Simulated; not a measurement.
Bands of YbP

```
Yb P
1.0
     0.00000    2.77575    2.77575
     2.77575    0.00000    2.77575
     2.77575    2.77575    0.00000
Yb P
1 1
Direct
  0.50000 0.50000 0.50000
  0.00000 0.00000 0.00000
```

Atoms are numbered in the order listed.

The cell comes from COD entry 1539819, which wasn't checked; take it as a given geometry.

Where the f shell is localised, expect the real compound to differ from this run without U.

All numbers below come from DFT, PBE, all-electron LAPW, Dirac equation with spin-orbit coupling.

Sampling and basis: a Γ-centred 11×11×11 k mesh, Fermi–Dirac smearing of 0.08 eV, basis error target 0.25 meV/atom, no spin polarisation.

Points in fractions of the reciprocal vectors of this cell: Γ (0, 0, 0), X (0.5, 0, 0.5), U (0.625, 0.25, 0.625), K (0.375, 0.375, 0.75), L (0.5, 0.5, 0.5), W (0.5, 0.25, 0.75). The path joins them by straight lines in the order Γ–X–U–K–Γ–L–W–X; legs that retrace an earlier one aren't tabulated. Energies are in eV from the Fermi level.

(1) List the levels at K between -14 and 8 eV.

(2) List the levels at Γ between -14 and 8 eV.

(3) List the levels at W between -14 and 8 eV.

(4) What is the band gap?

## Answers

(1) -8.74 (×2), -2.45 (×2), -2.11 (×2), -1.73 (×2), -1.67 (×2), -1.65 (×2), -0.91 (×2), -0.33 (×2), -0.32 (×2), -0.29 (×2), -0.12 (×2), 2.43 (×2), 5.71 (×2), 6.32 (×2), 6.52 (×2), 6.79 (×2).

(2) -10.37 (×2), -1.81 (×4), -1.66 (×2), -0.77 (×2), -0.42 (×4), -0.31 (×2), 1.35 (×2), 1.40 (×4), 2.63 (×4), 2.78 (×2), 3.61 (×4), 5.05 (×2).

(3) -8.70 (×2), -2.13 (×2), -2.10 (×2), -1.77 (×2), -1.67 (×2), -1.65 (×2), -1.48 (×2), -0.33 (×2), -0.32 (×2), -0.30 (×2), -0.22 (×2), 4.19 (×2), 4.25 (×2), 4.82 (×2), 6.96 (×2), 7.34 (×2).

(4) none: bands cross the Fermi level, a metal.

Cost: the run behind this (2 atoms in its input) needed 4.3 min of wall time on one thread (processor not recorded). The program was a development build.
